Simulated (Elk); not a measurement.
## Eigenvalues along a path: a virtual crystal with nuclear charges 22.00, 34.49, 34.49

```
cell (Å)
  3.5360 0.0000 0.0000
  -1.7680 3.0623 0.0000
  0.0000 0.0000 6.0040
atom  nuclear charge  fractional position
  1  22.00  0.0000 0.0000 0.0000
  2  34.49  0.3333 0.6667 0.2552
  3  34.49  0.6667 0.3333 0.7448
```

The cell is entry 1548816 of the Crystallography Open Database, unrelaxed.

All numbers are PBE results (scalar-relativistic) from Elk 11.2.3 (with local patches), with a Γ-centred 10×10×5 k mesh, Fermi–Dirac smearing of 0.054 eV, R·Kmax = 7.5, lmax = 8, sphere radii Ti 2.29, Z=34.49 2.29 bohr, no spin polarisation. Methods: all-electron APW+lo with Dirac cores.

This run: nuclear charge of Se moved to 34.49.

Fractional nuclear charges stand for the mean of neighbouring elements (virtual-crystal approximation).

Elk's basis wasn't converged run by run.

Path points, in fractions of the reciprocal vectors: Γ (0.000, 0.000, 0.000), M (0.500, 0.000, 0.000), K (0.333, 0.333, 0.000), A (0.000, 0.000, 0.500), L (0.500, 0.000, 0.500), H (0.333, 0.333, 0.500). Levels in eV from the Fermi level; bands 15 to 29, counted from the lowest band of the run. The gap is zero.

```
# k(1/Å) point b15 b16 b17 b18 b19 b20 b21 b22 b23 b24 b25 b26 b27 b28 b29
0.000 Γ -15.74 -14.54 -6.39 -3.36 -3.36 -1.45 -1.17 -1.17 0.06 0.06 0.20 2.35 2.35 4.41 4.74
0.205 - -15.65 -14.51 -6.26 -3.62 -3.34 -1.99 -1.49 -1.49 0.06 0.32 0.39 2.17 2.33 4.99 5.45
0.410 - -15.38 -14.44 -5.87 -4.18 -3.39 -3.31 -2.02 -1.86 -0.10 0.65 0.70 2.21 2.38 6.00 6.44
0.616 - -15.01 -14.35 -5.31 -4.93 -4.43 -3.30 -2.55 -2.46 -0.30 0.83 1.02 2.50 2.55 6.02 6.47
0.821 - -14.64 -14.31 -5.85 -4.82 -4.58 -3.34 -3.27 -2.71 -0.45 0.93 1.27 2.62 2.72 5.57 5.99
1.026 M -14.41 -14.38 -6.18 -4.94 -3.97 -3.87 -3.36 -2.79 -0.50 0.97 1.34 2.61 2.78 5.31 5.93
1.174 - -14.39 -14.36 -6.12 -4.93 -4.00 -3.85 -3.37 -3.16 -0.23 0.96 1.30 2.54 2.58 5.77 5.96
1.322 - -14.36 -14.32 -5.92 -4.94 -4.02 -3.93 -3.76 -3.42 0.22 0.97 1.20 2.17 2.46 5.65 6.73
1.470 - -14.32 -14.28 -5.62 -4.97 -4.62 -3.96 -3.74 -3.54 0.58 1.01 1.08 1.97 2.26 5.29 7.61
1.618 K -14.28 -14.28 -5.36 -5.01 -5.01 -3.80 -3.80 -3.64 0.71 1.04 1.04 2.03 2.03 5.16 8.12
1.816 - -14.40 -14.26 -5.50 -5.01 -4.53 -4.12 -3.76 -3.32 0.57 0.97 1.10 1.86 2.43 5.39 7.71
2.013 - -14.68 -14.28 -5.20 -4.87 -4.71 -3.92 -3.53 -2.80 0.30 0.84 1.18 1.79 2.81 6.08 7.42
2.211 - -15.05 -14.35 -5.35 -4.56 -4.38 -3.50 -2.99 -2.22 0.13 0.67 1.07 1.87 2.75 6.92 7.38
2.408 - -15.41 -14.44 -5.90 -4.10 -3.40 -3.15 -2.25 -1.72 0.11 0.47 0.75 2.11 2.35 6.09 6.66
2.605 - -15.65 -14.52 -6.27 -3.60 -3.35 -1.91 -1.55 -1.44 0.13 0.23 0.40 2.21 2.30 4.96 5.41
2.803 Γ -15.74 -14.54 -6.39 -3.36 -3.36 -1.45 -1.17 -1.17 0.06 0.06 0.20 2.35 2.35 4.41 4.74
2.977 - -15.68 -14.63 -6.16 -3.34 -3.34 -2.03 -1.22 -1.22 0.05 0.05 0.38 2.42 2.42 4.83 4.84
3.152 - -15.53 -14.85 -5.53 -3.31 -3.31 -3.11 -1.32 -1.32 0.04 0.04 0.56 2.56 2.56 5.05 5.75
3.326 A -15.39 -15.01 -4.94 -3.88 -3.29 -3.29 -1.37 -1.37 0.04 0.04 0.61 2.62 2.62 5.18 6.27
3.497 - -15.33 -14.98 -4.88 -4.19 -3.28 -3.05 -1.91 -1.57 0.09 0.24 0.80 2.29 2.55 5.67 6.56
3.668 - -15.16 -14.88 -4.76 -4.68 -3.28 -2.91 -2.77 -1.94 0.00 0.58 1.09 1.85 2.40 6.39 6.94
3.839 - -14.91 -14.74 -5.13 -4.83 -3.59 -3.32 -2.76 -2.23 -0.21 0.82 1.14 1.92 2.30 6.06 6.36
4.010 - -14.68 -14.55 -5.57 -5.31 -3.71 -3.44 -2.83 -2.38 -0.43 0.92 1.17 2.30 2.33 5.31 5.68
4.181 - -14.55 -14.35 -6.06 -5.57 -3.78 -3.55 -2.75 -2.42 -0.60 0.96 1.26 2.34 2.83 4.62 5.29
4.352 L -14.50 -14.26 -6.26 -5.65 -3.84 -3.59 -2.66 -2.43 -0.67 0.97 1.31 2.36 3.11 4.30 5.18
4.500 - -14.48 -14.26 -6.18 -5.61 -3.84 -3.69 -2.76 -2.74 -0.45 0.96 1.26 2.27 3.12 4.55 5.40
4.648 - -14.42 -14.26 -5.96 -5.51 -3.98 -3.92 -3.27 -2.94 -0.06 0.95 1.14 2.22 3.09 5.10 5.92
4.796 - -14.34 -14.26 -5.63 -5.39 -4.51 -4.18 -3.37 -3.16 0.35 0.87 0.95 2.39 2.94 5.74 6.28
4.944 H -14.28 -14.28 -5.34 -5.34 -4.91 -4.30 -3.30 -3.30 0.72 0.74 0.74 2.69 2.69 6.21 6.21
5.142 - -14.35 -14.30 -5.57 -5.43 -4.39 -4.09 -3.27 -3.26 0.50 0.56 1.08 2.32 2.88 6.04 6.21
5.339 - -14.49 -14.48 -5.45 -5.44 -3.76 -3.61 -3.43 -3.02 0.37 0.43 1.19 2.11 2.57 6.21 6.58
5.537 - -14.78 -14.67 -5.23 -4.96 -3.64 -3.29 -3.00 -2.76 0.29 0.40 1.28 2.06 2.08 6.64 7.08
5.734 - -15.09 -14.84 -4.81 -4.73 -3.41 -2.94 -2.73 -2.29 0.24 0.41 1.20 1.83 2.24 6.97 7.08
5.931 - -15.31 -14.96 -4.86 -4.27 -3.29 -3.00 -2.03 -1.65 0.18 0.20 0.85 2.22 2.51 5.81 6.65
6.129 A -15.39 -15.01 -4.94 -3.88 -3.29 -3.29 -1.37 -1.37 0.04 0.04 0.61 2.62 2.62 5.18 6.27
```

Cost: the Elk run behind this (3 atoms in its input) took 62 s of wall time on one thread of Arm Neoverse V1. Command: `OMP_NUM_THREADS=1 elk`. The host was shared with other jobs, which can slow a run.
